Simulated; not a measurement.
Crystal: VO2.

```
CELL_PARAMETERS angstrom
2.51207 -1.53360 0.00000
2.51207 1.53360 0.00000
-1.55291 0.00000 4.80323
ATOMIC_POSITIONS crystal
V 0.00000 0.00000 0.00000
O 0.26167 0.26167 0.79892
O 0.73833 0.73833 0.20108
```

The cell comes from a database or a generator and needn't be the stable form of this composition.

| Quantity | Value |
| --- | --- |
| Program | unnamed code |
| Task | relaxation of cell and atoms |
| Functional | BLYP |
| Dispersion | D4 |
| Potentials or basis | built-in PAW |
| Cutoff | 420 eV (not typed: the program's choice for these potentials) |
| k mesh | 10 × 10 × 6 |
| Occupations | fermi-dirac, width 0.05 eV |
| Spin | collinear spin, ferromagnetic start |
| Starting moments | [2.0, 0.0, 0.0] μB |

At the start: volume 12.34 Å³/atom.

Task: Where does the relaxation end?

Result: It ends after 14 steps and the volume is 10.73 Å³/atom (-13.0 %); space group R-3m (No. 166, to 0.05 Å); moment 1.00 μB per cell.

Step by step:
| step | energy change (eV) | largest force (eV/Å) | volume (Å³) |
| --- | --- | --- | --- |
| 1 | 0.0000 | 0.3904 | 37.01 |
| 2 | -0.0718 | 0.2772 | 34.33 |
| 3 | -0.1039 | 0.2414 | 32.07 |
| 4 | -0.1052 | 0.3581 | 32.79 |
| 5 | -0.1159 | 0.0426 | 32.58 |
| 6 | -0.1175 | 0.0253 | 32.70 |
| 7 | -0.1183 | 0.0069 | 32.70 |
| 8 | -0.1185 | 0.0005 | 32.69 |
| 9 | -0.1066 | 0.0040 | 32.69 |
| 10 | -0.1105 | 0.0025 | 32.25 |
| 11 | -0.1103 | 0.0006 | 32.27 |
| 12 | -0.1081 | 0.0001 | 32.27 |
| 13 | -0.1086 | 0.0002 | 32.20 |
| 14 | -0.1081 | 0.0002 | 32.20 |

Final structure:
```
V O
1.0
     2.51801   -1.45393   -0.03244
     2.51801    1.45393   -0.03244
    -1.61859    0.00000    4.41835
V O
1 2
Direct
  0.00000 0.00000 0.00000
  0.25937 0.25937 0.77769
  0.74063 0.74063 0.22231
```

Caveat: the plane-wave basis is chosen anew once the cell has moved, so the energies of steps on either side of that aren't comparable; the pressure holds a Pulay correction of +1.0 GPa for the finite cutoff; the PAW data sets come from PBE, with cores solved anew for the run's functional, which leaves a small shift of forces and pressure.

Timing: the BLYP+D4 cell relaxation behind this (3 atoms in its input) took 4.1 min of wall time on 2 threads of Intel Xeon at 2.5 GHz (Skylake/Cascade Lake), with a peak memory of 0.51 GiB. Command: `dft run input.yaml --threads 2 --pin off --max-ram 5632MiB --backend cpu --events-out ev --progress --plain --runs-dir out`. The host was shared, so the time is rough. The program was a development build.
